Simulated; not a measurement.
ZrN, DFT, PBEsol, all-electron LAPW, scalar-relativistic, run on 1 thread of Arm Neoverse V1 on a shared host.

The geometry is COD entry 4303945, unchecked; take it as a test cell. The listed cell was then made from it by scaling, straining or moving an atom.

Command: `dft run input.yaml --threads 1 --pin off --max-ram 3072MiB --backend cpu --events-out ev --progress --plain --runs-dir out`

```yaml
crystal:
  lattice:
    - [0.0, 2.3299146, 2.28423]
    - [2.3299146, 0.0, 2.28423]
    - [2.3299146, 2.3299146, 0.0]
  atoms:
    - { symbol: Zr, position: [0.0, 0.0, 0.0] }
    - { symbol: "N", position: [0.5, 0.5, 0.5] }
kpoints:
  mp_grid: { grid: [9, 9, 9] }
  band_path:
    path:
      - [0.0, 0.0, 0.0]
      - [0.0, 0.5, 0.5]
      - [0.25, 0.75, 0.5]
      - [0.0, 0.5, 0.0]
      - [0.0, 0.0, 0.0]
      - [0.5, 0.5, 0.0]
      - [0.38005, 0.61995, 0.0]
      - [-0.38005, 0.38005, 0.0]
      - [0.0, 0.0, 0.0]
    npoints: 5
scf:
  occupations: { method: fermi_dirac, width: 0.01 }
hamiltonian:
  xc: pbesol
  pseudopotentials: { kind: all_electron, lapw: { basis_error: 0.00025 } }
output:
  forces: true
  stress: true
  eigenvalues: true
```

**Question.** How large is the problem that the program sets up?

**Answer.** 75 irreducible k-points, 331 plane waves at Γ, 23 bands.

**Question.** About how long does it take, and how much memory does it use?

**Answer.** 24 s of wall time for 10 SCF iterations, with a peak of 0.39 GiB. Times on shared machines scatter by tens of per cent.
